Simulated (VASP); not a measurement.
# Al₂O₃: convergence, relaxation of the cell

Al₂O₃, R3m (no. 160), 5 atoms in the cell. LDA; PAW potentials Al, O (LDA set). VASP 6.6.1. The cell is changed on purpose: volume scaled by 0.95.

Wanted: cell volume within 0.2 %; lattice lengths within 0.1 %; shortest distances from each atom, periodic images included within 0.005 Å.

What the run is for: cell.

Caution: the series after EDIFF ran at its loose choice, so their scatter is partly unfinished convergence.

The series start from Plane-wave cutoff (eV): 600; k-point mesh: 7 × 7 × 7; Relaxation passes: 2; Ionic threshold (EDIFFG): -0.005; Electronic threshold (eV): 1e-6; Precision mode (PREC): Accurate; Relaxation algorithm: IBRION=2 POTIM=0.5. Each series keeps the choices made before it, and each single choice may use up half of a tolerance. Times cover all steps of a run.

## Plane-wave cutoff (eV)

| Plane-wave cutoff (eV) | Cell volume (Å³) | Lattice lengths, largest deviation against the largest value | Shortest distances from each atom, periodic images included, largest deviation (Å) |
|---|---|---|---|
| 400 | 43.25 | 1.1 % | 0.0251 |
| 460 | 44.25 | 0.12 % | 0.0032 |
| 520 | 44.39 | 0.0085 % | 0.0002 |
| 600 | 44.32 | 0.046 % | 0.0014 |
| 700 | 44.32 | 0.047 % | 0.0015 |
| 840 (reference) | 44.38 | 0 % | 0.0000 |

Chosen: 840; the next looser run is off by more than half of the tolerance, so convergence isn't shown beyond this value.

## k-point mesh

| k-point mesh | Cell volume (Å³) | Lattice lengths, largest deviation against the largest value | Shortest distances from each atom, periodic images included, largest deviation (Å) |
|---|---|---|---|
| 4 × 4 × 4 | 44.39 | 0.029 % | 0.0006 |
| 5 × 5 × 5 | 44.38 | 0.0087 % | 0.0002 |
| 6 × 6 × 6 | 44.38 | 0.0043 % | 0.0001 |
| 7 × 7 × 7 | 44.38 | 0.00084 % | 0.0000 |
| 9 × 9 × 9 | 44.38 | 0.00033 % | 0.0000 |
| 11 × 11 × 11 (reference) | 44.38 | 0 % | 0.0000 |

Chosen: 4 × 4 × 4, the loosest value from which every tighter one stays within half of the tolerance.

## Relaxation passes

| Relaxation passes | Cell volume (Å³) | Lattice lengths, largest deviation against the largest value | Shortest distances from each atom, periodic images included, largest deviation (Å) | Time (s) |
|---|---|---|---|---|
| 1 | 44.39 | 0 % | 0.0000 | 74 |
| 2 | 44.39 | 0 % | 0.0000 | 92 |
| 3 (reference) | 44.39 | 0 % | 0.0000 | 101 |

Chosen: 1.

## Ionic threshold (EDIFFG)

| Ionic threshold (EDIFFG) | Cell volume (Å³) | Lattice lengths, largest deviation against the largest value | Shortest distances from each atom, periodic images included, largest deviation (Å) | Time (s) |
|---|---|---|---|---|
| -0.05 | 44.37 | 0.026 % | 0.0015 | 57 |
| -0.02 | 44.37 | 0.028 % | 0.0012 | 58 |
| -0.01 | 44.4 | 0.015 % | 0.0006 | 65 |
| -0.005 | 44.39 | 0.019 % | 0.0007 | 74 |
| -0.002 (reference) | 44.38 | 0 % | 0.0000 | 97 |

Chosen: -0.05.

## Electronic threshold (eV)

| Electronic threshold (eV) | Cell volume (Å³) | Lattice lengths, largest deviation against the largest value | Shortest distances from each atom, periodic images included, largest deviation (Å) | Time (s) |
|---|---|---|---|---|
| 0.0001 | 44.39 | 0.0065 % | 0.0003 | 48 |
| 1e-5 | 44.37 | 0.00017 % | 0.0000 | 51 |
| 1e-6 | 44.37 | 0 % | 0.0000 | 57 |
| 1e-7 (reference) | 44.37 | 0 % | 0.0000 | 57 |

Chosen: 0.0001.

## Precision mode (PREC)

| Precision mode (PREC) | Cell volume (Å³) | Lattice lengths, largest deviation against the largest value | Shortest distances from each atom, periodic images included, largest deviation (Å) | Time (s) |
|---|---|---|---|---|
| Normal | 44.39 | 0.00033 % | 0.0000 | 16 |
| Accurate (reference) | 44.39 | 0 % | 0.0000 | 48 |

Chosen: Normal.

## Relaxation algorithm

| Relaxation algorithm | Cell volume (Å³) | Lattice lengths, largest deviation against the largest value | Shortest distances from each atom, periodic images included, largest deviation (Å) | Time (s) |
|---|---|---|---|---|
| IBRION=2 POTIM=0.5 | 44.39 | 0 % | 0.0000 | 16 |
| IBRION=2 POTIM=0.2 | 44.39 | 0.009 % | 0.0021 | 26 |
| IBRION=1 POTIM=0.5 | 44.41 | 0.0085 % | 0.0006 | 24 |
| IBRION=1 POTIM=0.2 | 44.38 | 0.012 % | 0.0021 | 20 |

Chosen: IBRION=2 POTIM=0.5; no other choice that stays within half of the tolerance saves 30 % of the time.

## All choices together

| Input | Cell volume (Å³) | Lattice lengths, largest deviation against the largest value | Shortest distances from each atom, periodic images included, largest deviation (Å) |
|---|---|---|---|
| the program's defaults (naive) | 43.18 | 1 % | 0.0258 |
| chosen settings | 44.39 | 0.018 % | 0.0008 |
| reference settings throughout | 44.39 | 0 % | 0.0000 |

The chosen settings stay within the tolerance of the reference run, but the reference itself isn't shown to be converged in: Plane-wave cutoff (eV).

Values of the reference run: Lattice lengths: 5.975, 5.975, 5.975 Å.

## The input

INCAR.step1:
```
GGA      = CA             # functional
ISMEAR   = 0              # smearing method
SIGMA    = 0.03           # smearing width, eV
LWAVE    = F              # write WAVECAR
LCHARG   = F              # write CHGCAR
NSW      = 80             # ionic steps
PREC     = Normal         # precision mode
LASPH    = T              # aspherical terms in the spheres
LREAL    = F              # projectors in reciprocal space
ALGO     = Normal         # electronic algorithm
EDIFF    = 1E-4           # SCF threshold, eV
NELM     = 120            # most SCF steps
GGA_COMPAT= F            
IBRION   = 2              # ionic algorithm
ISIF     = 3              # what is computed and relaxed
EDIFFG   = -0.05          # ionic threshold
NELMIN   = 4            
ENCUT    = 840            # plane-wave cutoff, eV
EFERMI   = MIDGAP       
KPAR     = 8            
POTIM    = 0.5            # step
```

INCAR.step2, as INCAR.step1 but for:
```
- NSW = 80
- IBRION = 2
- ISIF = 3
- EDIFFG = -0.05
- NELMIN = 4
- POTIM = 0.5
+ ISIF = 2
```

KPOINTS:
```
Automatic mesh
0
Gamma
  4 4 4
  0 0 0
```

POSCAR.step1:
```
Al2O3
1.0
    1.4754003116      0.8518227670      5.6689539827
   -1.4754003116      0.8518227670      5.6689539827
    0.0000000000     -1.7036455342      5.6689539827
Al O
2 3
Direct
    0.3067396100      0.3067396100      0.3067396100
    0.8070612800      0.8070612800      0.8070612800
    0.1934948100      0.1934948100      0.1934948100
    0.4178758700      0.4178758700      0.4178758700
    0.9718274100      0.9718274100      0.9718274100
```

Commands (each step's output is kept before the next begins):
```
cat potpaw_LDA.64/Al/POTCAR potpaw_LDA.64/O/POTCAR > POTCAR
cp INCAR.step1 INCAR
cp POSCAR.step1 POSCAR
mpirun -np 8 vasp_std > vasp.out
cp CONTCAR POSCAR
cp INCAR.step2 INCAR
mpirun -np 8 vasp_std > vasp.out
```

The chosen input took VASP 6.6.1 16 s on 8 cores (Intel Xeon Platinum 8488C (Sapphire Rapids)), a shared host.
